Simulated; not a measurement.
## Strain response of Sn₂Ir

Computed with DFT PBEsol, scalar-relativistic, plane waves, PAW. Settings: 420 eV cutoff, 8×8×6 k-mesh, Gaussian smearing of 0.10 eV, no spin polarisation.

Starting point, cell and atoms relaxed:

```
CELL_PARAMETERS angstrom
3.17375 3.17375 0.00000
-3.17375 3.17375 0.00000
0.00000 0.00000 6.34749
ATOMIC_POSITIONS crystal
Sn 0.00000 0.50000 0.75000
Sn 0.50000 0.00000 0.75000
Sn 0.50000 0.00000 0.25000
Sn 0.00000 0.50000 0.25000
Ir 0.00000 0.00000 0.00000
Ir 0.50000 0.50000 0.50000
```

Deformation: c alone is stretched, the rest of the cell is held and the atoms relax, all within the symmetry that the strain leaves. Energies are extrapolated to zero smearing.

Spin–orbit coupling is left out, which can shift energies with elements as heavy as these.

| strain (%) | ΔE (meV/atom) | a (Å) | b (Å) | c (Å) |
| --- | --- | --- | --- | --- |
| -4.5 | 25.1 | 4.488 | 4.488 | 6.062 |
| -3.0 | 10.5 | 4.488 | 4.488 | 6.157 |
| -1.5 | 2.3 | 4.488 | 4.488 | 6.252 |
| +0.0 | 0.0 | 4.488 | 4.488 | 6.347 |
| +1.5 | 2.6 | 4.488 | 4.488 | 6.443 |
| +3.0 | 9.6 | 4.488 | 4.488 | 6.538 |
| +4.5 | 20.9 | 4.488 | 4.488 | 6.633 |

Q: What stiffness (1/V) d²E/dε² at zero strain does a cubic fit over all points give?

A: A cubic fit gives (1/V) d²E/dε² = 171 GPa at zero strain (the elastic constant along c at held a and b).

Cost: 7 of the runs behind this (PBEsol single point; inputs of 6 atoms) needed 25 to 58 s of wall time each (median 26 s), on one thread of Arm Neoverse N1 (where recorded). Launch command of the longest: `dft run input.yaml --threads 1 --pin off --max-ram 1331MiB --backend cpu --events-out ev --progress --plain --runs-dir out`. Some hosts were shared, and the program was a development build.
